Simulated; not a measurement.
SrCd2Sb2 under changes of volume

One of the cells (30.042 Å³/atom); the others are scaled copies at fixed shape and fractional positions:

```
Sb Cd Sr
1.0
     4.70900    0.00000    0.00000
    -2.35450    4.07811    0.00000
     0.00000    0.00000    7.82200
Sb Cd Sr
2 2 1
Cartesian
  2.3545 1.3594 5.8602
  0.0000 2.7187 1.9618
  2.3545 1.3594 2.8879
  0.0000 2.7187 4.9341
  0.0000 0.0000 0.0000
```

* Program: an electronic-structure code
* Functional: PBE
* Potentials or basis: built-in PAW
* Cutoff: 420 eV (not typed: the program's choice for these potentials)
* k mesh: 7 × 7 × 4
* Occupations: fermi-dirac, width 0.05 eV
* Spin: no spin polarisation

| volume (Å³/atom) | energy over the lowest point (meV/atom) | pressure (GPa) | largest force (eV/Å) |
| --- | --- | --- | --- |
| 28.240 | ? | ? | ? |
| 28.841 | 31.39 | 4.2 | 0.298 |
| 29.442 | 17.78 | 3.1 | 0.222 |
| 30.042 | 8.30 | 2.0 | 0.153 |
| 30.643 | 2.49 | 1.1 | 0.090 |
| 31.244 | 0.00 | 0.3 | 0.032 |
| 31.845 | 0.47 | -0.5 | 0.020 |

**Question.** What does the run at 28.240 Å³/atom give?

**Answer.** Energy over the lowest point 49.58 meV/atom; pressure 5.5 GPa; largest force 0.382 eV/Å.

Worked out: A Birch-Murnaghan fit of order 3 (a polynomial in V^(-2/3)) to the other rows has its minimum at 31.44 Å³/atom with B0 = V·E''(V) = 40 GPa and B' = 4.7 at fixed shape and positions, which overstates the stiffness. It gives 49.60 meV/atom at 28.240 Å³/atom, against the run's 49.58, and -dE/dV = 5.5 GPa, against 5.5.

Energies are extrapolated to zero smearing.

Time and hardware: 7 timed runs behind this (PBE single point; inputs of 5 atoms) took 4.3 to 7.4 s of wall time each (median 4.9 s), on 2 threads of Arm Neoverse V2. Launch command: `dft run input.yaml --threads 2 --pin off --max-ram 5120MiB --backend cpu --events-out ev --progress --plain --runs-dir out`. The hosts were shared with other jobs. The program was a development build.
